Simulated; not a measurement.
The system is ZrSeS.

```
Zr Se S
1.0
     3.75002    0.00000    0.00000
    -1.87501    3.24762    0.00000
     0.00000    0.00000    6.23482
Zr Se S
1 1 1
Direct
  0.00000 0.00000 0.01251
  0.66667 0.33333 0.75338
  0.33333 0.66667 0.23411
```

The cell comes from a database or a generator and needn't be the stable form of this composition.

Base run:

| Property | Result |
| --- | --- |
| Program | unnamed code |
| Functional | PBEsol |
| Potentials or basis | all-electron LAPW, scalar-relativistic |
| Cutoff | 213 eV (chosen from the basis error) |
| Basis error allowed | 0.002 eV/atom |
| k mesh | 8 × 8 × 5 |
| Occupations | fermi-dirac, width 0.05 eV |
| Spin | no spin polarisation |
| Hubbard terms | Zr d U = 2 eV |

Its results: band gap on the k mesh 0.93 eV, indirect (least direct gap 1.52 eV); pressure -0.8 GPa; largest force 0.038 eV/Å.

Q: The run is repeated on the same cell with these changes: hubbard terms from Zr d U = 2 eV to Zr d U = 8 eV. What comes out?

A: Band gap on the k mesh 2.40 eV, indirect (least direct gap 3.05 eV); pressure 5.2 GPa; largest force 0.514 eV/Å.

Caveats: U is the effective U less J, on atomic orbitals that reach past the spheres; an odd mesh through Γ misses points on the zone boundary, where band edges often lie; this functional lacks dispersion, which binds the layers, so the pressure and a relaxed spacing across them are unreliable.

Two timed runs behind this (inputs of 3 atoms) took 28 s of wall time each, on 2 threads of Intel Xeon Platinum 8259CL (Skylake/Cascade Lake). Launch command: `dft run input.yaml --threads 2 --pin off --max-ram 8192MiB --backend cpu --events-out ev --progress --plain --runs-dir out`. The hosts were shared with other jobs. The program was a development build.
